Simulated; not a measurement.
SrB6:

```
Sr B
1.0
     4.19000    0.00000    0.00000
     0.00000    4.19000    0.00000
     0.00000    0.00000    4.19000
Sr B
1 6
Direct
  0.00000 0.00000 0.00000
  0.50000 0.79300 0.50000
  0.50000 0.20700 0.50000
  0.79300 0.50000 0.50000
  0.20700 0.50000 0.50000
  0.50000 0.50000 0.79300
  0.50000 0.50000 0.20700
```

Base run:

```yaml
Program: an electronic-structure code
Functional: r2SCAN
Potentials_or_basis: built-in PAW
Cutoff: "500 eV (not typed: the program's choice for these potentials)"
k_mesh: 6 × 6 × 6
Occupations: fermi-dirac, width 0.05 eV
Spin: no spin polarisation
```

Its results: band gap on the k mesh 0.27 eV, direct; pressure 1.1 GPa; largest force 0.867 eV/Å.

Task: The run is repeated on the same cell with these changes: functional from r2SCAN to PBEsol; cutoff from 500 eV (not typed: the program's choice for these potentials) to 420 eV (not typed: the program's choice for these potentials). What comes out?

Result: Band gap on the k mesh 0.08 eV, direct; pressure -0.5 GPa; largest force 0.952 eV/Å.

r2SCAN gives the wider gap, since meta-GGAs in the generalised Kohn-Sham scheme recover part of the derivative discontinuity.

Caveats: the PAW data sets come from PBE, with cores solved anew for the run's functional, which leaves a small shift of forces and pressure.

Wall-clock times with 7 atoms in the input: PBEsol band structure, 2.2 s; r2SCAN band structure, 2.9 s. They ran on 4 threads of AMD EPYC 7R43 (Zen 3). Launch command: `dft run input.yaml --threads 4 --pin off --max-ram 11264MiB --backend cpu --events-out ev --progress --plain --runs-dir out`. Each time covers all that its run computed. The hosts were shared, so the times are rough. The program was a development build.
